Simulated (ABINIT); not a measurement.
# TiOs (Pm-3m) in ABINIT: single point with PBEsol

Aim: the single point of TiOs with PBEsol.

Everything below comes from runs of ABINIT 10.8.3 (patched build). Logs are shortened: lines on timing, memory, paths and dates and some standing lists are left out, and cuts for length are marked. The log counts tension as positive stress, the text compression.

## (1) The crystal as given

Symmetry: Pm-3m, No. 221, cubic system. The conventional cell has a = 3.080 Å, b = 3.080 Å, c = 3.080 Å, α = 90.00°, β = 90.00°, γ = 90.00°. Os (site symmetry m-3m) is surrounded by 8 Ti at 2.67 Å. Ti (site symmetry m-3m) has 8 Os at 2.67 Å as nearest neighbours.

## (2) Single point, PBEsol

run.abi

```
# Pseudopotentials
pp_dirpath "./"
pseudos "Os.upf, Ti.upf"

# Structure
acell 3.08 3.08 3.08 Angstrom
rprim
     1.0000000000     0.0000000000     0.0000000000
     0.0000000000     1.0000000000     0.0000000000
     0.0000000000     0.0000000000     1.0000000000
ntypat 2
znucl 76 22
natom 2
typat 1 2
xred
     0.0000000000     0.0000000000     0.0000000000
     0.5000000000     0.5000000000     0.5000000000

# Plane-wave basis
ecut 38.0

# k points
kptopt 1
ngkpt 7 7 7
nshiftk 1
shiftk 0.0 0.0 0.0

# Exchange and correlation
ixc -116133

# Bands and occupations
nband 18
occopt 3
tsmear 0.05 eV

# SCF cycle
nstep 100
tolvrs 1.0e-10

# Output
iomode 3
prtwf 0
prteig 0
prtebands 0
enunit 1
prtden 1
prtvha 1
prtvclmb 1
prtpot 1
prtelf 1
```

Potentials or basis: PseudoDojo NC SR PBEsol v0.4.1 standard.

Command:

```bash
$ mpirun --bind-to none -np 4 abinit run.abi > log 2>&1
```

run.abo:

```text
.Version 10.8.3 of ABINIT
 Symmetries : space group Pm -3 m (#221); Bravais cP (primitive cubic)
================================================================================
 Values of the parameters that define the memory need of the present run
     intxc =       0    ionmov =       0      iscf =       7    lmnmax =       8
     lnmax =       8     mgfft =      36  mpssoang =       4    mqgrid =    3001
     natom =       2  nloc_mem =       1    nspden =       1   nspinor =       1
    nsppol =       1      nsym =      48    n1xccc =    2501    ntypat =       2
    occopt =       3   xclevel =       2
       mpw =        2236          nfft =       46656          nkpt =          20
================================================================================
================================================================================

--------------------------------------------------------------------------------
------------- Echo of variables that govern the present computation ------------
--------------------------------------------------------------------------------
 -outvars: echo values of preprocessed input variables --------
            acell      5.8203564678E+00  5.8203564678E+00  5.8203564678E+00 Bohr
              amu      1.90200000E+02  4.78800000E+01
             ecut      3.80000000E+01 Hartree
           enunit           1
              ixc     -116133
         kptrlatt        7    0    0      0    7    0      0    0    7
          kptrlen      4.07424953E+01
            natom           2
            nband          18
            ngfft          36      36      36
             nkpt          20
            nstep         100
             nsym          48
           ntypat           2
           occopt           3
        prtebands           0
           prteig           0
           prtelf           1
           prtpot           1
         prtvclmb           1
           prtvha           1
            prtwf           0
          spgroup         221
           tolvrs      1.00000000E-10
           tsmear      1.83746611E-03 Hartree
            typat      1  2
           xangst      0.0000000000E+00  0.0000000000E+00  0.0000000000E+00
                       1.5400000000E+00  1.5400000000E+00  1.5400000000E+00
            xcart      0.0000000000E+00  0.0000000000E+00  0.0000000000E+00
                       2.9101782339E+00  2.9101782339E+00  2.9101782339E+00
             xred      0.0000000000E+00  0.0000000000E+00  0.0000000000E+00
                       5.0000000000E-01  5.0000000000E-01  5.0000000000E-01
            znucl       76.00000   22.00000

================================================================================

 chkinp: Checking input parameters for consistency.

================================================================================
== DATASET  1 ==================================================================

--- !DatasetInfo
iteration_state: {dtset: 1, }
dimensions: {natom: 2, nkpt: 20, mband: 18, nsppol: 1, nspinor: 1, nspden: 1, mpw: 2236, }
cutoff_energies: {ecut:  38.0, pawecutdg:  -1.0, }
electrons: {nelect:   2.80000000E+01, charge:   0.00000000E+00, occopt:   3.00000000E+00, tsmear:   1.83746611E-03, }
meta: {optdriver: 0, ionmov: 0, optcell: 0, iscf: 7, paral_kgb: 0, }
...

 Real(R)+Recip(G) space primitive vectors, cartesian coordinates (Bohr,Bohr^-1):
 R(1)=  5.8203565  0.0000000  0.0000000  G(1)=  0.1718108  0.0000000  0.0000000
 R(2)=  0.0000000  5.8203565  0.0000000  G(2)=  0.0000000  0.1718108  0.0000000
 R(3)=  0.0000000  0.0000000  5.8203565  G(3)=  0.0000000  0.0000000  0.1718108
 Unit cell volume ucvol=  1.9717359E+02 bohr^3
 Angles (23,13,12)=  9.00000000E+01  9.00000000E+01  9.00000000E+01 degrees

 getcut: wavevector=  0.0000  0.0000  0.0000  ngfft=  36  36  36
         ecut(hartree)=     38.000   => boxcut(ratio)=   2.22893

 getcut : COMMENT -
  Note that boxcut > 2.2 ; recall that boxcut=Gcut(box)/Gcut(sphere) = 2
  is sufficient for exact treatment of convolution.
  Such a large boxcut is a waste : you could raise ecut
  e.g. ecut=   47.197130 Hartrees makes boxcut=2

--- Pseudopotential description ------------------------------------------------
- pspini: atom type   1  psp file is ./Os.upf
12 -116133 3 -1 1328                          pspcod,pspxc,lmax,lloc,mmax
     nproj     2     2     2     2

- pspini: atom type   2  psp file is ./Ti.upf
12 -116133 2 -1 1586                          pspcod,pspxc,lmax,lloc,mmax
     nproj     2     2     2     0

   1.14484873E+03                                ecore*ucvol(ha*bohr**3)
--------------------------------------------------------------------------------

================================================================================

--- !BeginCycle
iteration_state: {dtset: 1, }
solver: {iscf: 7, nstep: 100, nline: 4, wfoptalg: 0, }
tolerances: {tolvrs: 1.00E-10, }
...

     iter   Etot(hartree)      deltaE(h)  residm     vres2
 ETOT  1  -160.38941905339    -1.604E+02 1.551E-01 2.057E+02
 ETOT  2  -159.60384488514     7.856E-01 1.182E-01 4.313E+03
 ETOT  3  -160.50274473848    -8.989E-01 3.515E-02 5.920E+01
 ETOT  4  -160.51576740827    -1.302E-02 1.277E-02 3.048E+00
 ETOT  5  -160.51641585860    -6.485E-04 1.991E-03 4.432E-01
 ETOT  6  -160.51651662188    -1.008E-04 5.126E-03 1.819E-02
 ETOT  7  -160.51652402649    -7.405E-06 6.744E-04 8.159E-05
 ETOT  8  -160.51652498221    -9.557E-07 1.473E-03 9.520E-06
 ETOT  9  -160.51652523902    -2.568E-07 5.410E-04 1.117E-06
 ETOT 10  -160.51652531210    -7.308E-08 4.245E-04 1.895E-08
 ETOT 11  -160.51652533316    -2.106E-08 3.935E-04 1.367E-07
 ETOT 12  -160.51652533933    -6.167E-09 2.960E-04 5.516E-08
 ETOT 13  -160.51652534114    -1.806E-09 2.664E-04 9.489E-09
 ETOT 14  -160.51652534166    -5.280E-10 2.001E-04 7.537E-10
 ETOT 15  -160.51652534182    -1.570E-10 1.719E-04 1.537E-09
 ETOT 16  -160.51652534187    -4.485E-11 1.324E-04 1.669E-10
 ETOT 17  -160.51652534187    -8.583E-12 1.076E-04 1.969E-13

 At SCF step   17       vres2   =  1.97E-13 < tolvrs=  1.00E-10 =>converged.

 Compute ELF
--------------------------------------------------------------------------------

 Compute kinetic energy density

 Compute gradient of the electron density
 Electron Localization Function (ELF) [min:0;max:1]
)     Maximum=    8.6036E-01  at reduced coord.    0.5833    0.5833    0.6111
)     Minimum=    1.5338E-04  at reduced coord.    0.0000    0.0000    0.0000
   Integrated=    7.1645E+01

--------------------------------------------------------------------------------
 End of ELF section

 Cartesian components of stress tensor (hartree/bohr^3)
  sigma(1 1)=  1.41111498E-04  sigma(3 2)=  0.00000000E+00
  sigma(2 2)=  1.41111498E-04  sigma(3 1)=  0.00000000E+00
  sigma(3 3)=  1.41111498E-04  sigma(2 1)=  0.00000000E+00

--- !ResultsGS
iteration_state: {dtset: 1, }
comment   : Summary of ground state results
lattice_vectors:
- [  5.8203565,   0.0000000,   0.0000000, ]
- [  0.0000000,   5.8203565,   0.0000000, ]
- [  0.0000000,   0.0000000,   5.8203565, ]
lattice_lengths: [   5.82036,    5.82036,    5.82036, ]
lattice_angles: [ 90.000,  90.000,  90.000, ] # degrees, (23, 13, 12)
lattice_volume:   1.9717359E+02
convergence: {deltae: -8.583E-12, res2:  1.969E-13, residm:  1.076E-04, diffor: null, }
etotal    :  -1.60516525E+02
entropy   :   0.00000000E+00
fermie    :   5.38235875E-01
cartesian_stress_tensor: # hartree/bohr^3
- [  1.41111498E-04,   0.00000000E+00,   0.00000000E+00, ]
- [  0.00000000E+00,   1.41111498E-04,   0.00000000E+00, ]
- [  0.00000000E+00,   0.00000000E+00,   1.41111498E-04, ]
pressure_GPa:  -4.1516E+00
xred      :
- [  0.0000E+00,   0.0000E+00,   0.0000E+00, Os]
- [  5.0000E-01,   5.0000E-01,   5.0000E-01, Ti]
cartesian_forces: # hartree/bohr
- [ -0.00000000E+00,  -0.00000000E+00,  -0.00000000E+00, ]
- [ -0.00000000E+00,  -0.00000000E+00,  -0.00000000E+00, ]
force_length_stats: {min:   0.00000000E+00, max:   0.00000000E+00, mean:   0.00000000E+00, }
...

 Integrated electronic density in atomic spheres:
 ------------------------------------------------
 Atom  Sphere_radius  Integrated_density
    1        2.00000         12.30886481
    2        2.00000          9.54109212
================================================================================

 ----iterations are completed or convergence reached----

 Mean square residual over all n,k,spin=   64.746E-08; max=  10.761E-05
 reduced coordinates (array xred) for    2 atoms
       0.000000000000      0.000000000000      0.000000000000
       0.500000000000      0.500000000000      0.500000000000
 rms dE/dt=  0.0000E+00; max dE/dt=  0.0000E+00; dE/dt below (all hartree)
    1       0.000000000000      0.000000000000      0.000000000000
    2       0.000000000000      0.000000000000      0.000000000000

 cartesian coordinates (angstrom) at end:
    1      0.00000000000000     0.00000000000000     0.00000000000000
    2      1.54000000000000     1.54000000000000     1.54000000000000

 cartesian forces (hartree/bohr) at end:
    1     -0.00000000000000    -0.00000000000000    -0.00000000000000
    2     -0.00000000000000    -0.00000000000000    -0.00000000000000
 frms,max,avg= 0.0000000E+00 0.0000000E+00   0.000E+00  0.000E+00  0.000E+00 h/b

 cartesian forces (eV/Angstrom) at end:
    1     -0.00000000000000    -0.00000000000000    -0.00000000000000
    2     -0.00000000000000    -0.00000000000000    -0.00000000000000
 frms,max,avg= 0.0000000E+00 0.0000000E+00   0.000E+00  0.000E+00  0.000E+00 e/A
 length scales=  5.820356467796  5.820356467796  5.820356467796 bohr
              =  3.080000000000  3.080000000000  3.080000000000 angstroms
 Fermi (or HOMO) energy (eV) =  14.64614   Average Vxc (eV)= -13.83913
 Eigenvalues (   eV  ) for nkpt=  20  k points:
 kpt#   1, nband= 18, wtk=  0.00292, kpt=  0.0000  0.0000  0.0000 (reduced coord)
 -71.36431  -42.09140  -30.65502  -30.65502  -30.65502  -18.34868  -18.34868  -18.34868
   6.12659    9.38373    9.38373   13.35165   13.35165   13.35165   16.51558   16.51558
  18.36823   18.36823
 prteigrs : prtvol=0 or 1, do not print more k-points.

--- !EnergyTerms
iteration_state     : {dtset: 1, }
comment             : Components of total free energy in Hartree
kinetic             :  5.12277919603284E+01
hartree             :  2.30143535864743E+01
xc                  : -2.91923150928789E+01
Ewald energy        : -1.23949659463846E+02
psp_core            :  5.80629845335226E+00
local_psp           : -9.35333592742748E+01
non_local_psp       :  6.11049724448146E+00
internal            : -1.60516392586363E+02
'-kT*entropy'       : -1.32755511903779E-04
total_energy        : -1.60516525341875E+02
total_energy_eV     : -4.36787716994056E+03
band_energy         : -1.40865235164159E+01
...

 Cartesian components of stress tensor (hartree/bohr^3)
  sigma(1 1)=  1.41111498E-04  sigma(3 2)=  0.00000000E+00
  sigma(2 2)=  1.41111498E-04  sigma(3 1)=  0.00000000E+00
  sigma(3 3)=  1.41111498E-04  sigma(2 1)=  0.00000000E+00

-Cartesian components of stress tensor (GPa)         [Pressure= -4.1516E+00 GPa]
- sigma(1 1)=  4.15164361E+00  sigma(3 2)=  0.00000000E+00
- sigma(2 2)=  4.15164361E+00  sigma(3 1)=  0.00000000E+00
- sigma(3 3)=  4.15164361E+00  sigma(2 1)=  0.00000000E+00

== END DATASET(S) ==============================================================
================================================================================

 -outvars: echo values of variables after computation  --------
            acell      5.8203564678E+00  5.8203564678E+00  5.8203564678E+00 Bohr
           etotal     -1.6051652534E+02
            fcart     -0.0000000000E+00 -0.0000000000E+00 -0.0000000000E+00
                      -0.0000000000E+00 -0.0000000000E+00 -0.0000000000E+00
           strten      1.4111149798E-04  1.4111149798E-04  1.4111149798E-04
                       0.0000000000E+00  0.0000000000E+00  0.0000000000E+00
           xangst      0.0000000000E+00  0.0000000000E+00  0.0000000000E+00
                       1.5400000000E+00  1.5400000000E+00  1.5400000000E+00
             xred      0.0000000000E+00  0.0000000000E+00  0.0000000000E+00
                       5.0000000000E-01  5.0000000000E-01  5.0000000000E-01
 Calculation completed.
```

Run time: 12 s. Hardware: 4 MPI ranks of Arm Neoverse V2, shared host; peak memory 0.24 GiB.

What came out:

* Free energy: -4367.8772 eV
* Pressure: -4.2 GPa
* Band gap on the k mesh: none (metal or under the smearing width)
* Valence electrons inside the program's atomic spheres: Os 12.31; Ti 9.54

Levels at points of the mesh, in eV from the Fermi level:
| k point | band 11 | band 12 | band 13 | band 14 | band 15 | band 16 | band 17 | band 18 |
| --- | --- | --- | --- | --- | --- | --- | --- | --- |
| (0.00, 0.00, 0.00) | -5.26 | -1.29 | -1.29 | -1.29 | 1.87 | 1.87 | 3.72 | 3.72 |

The run has no spin-orbit coupling, so splittings on Os are missing.
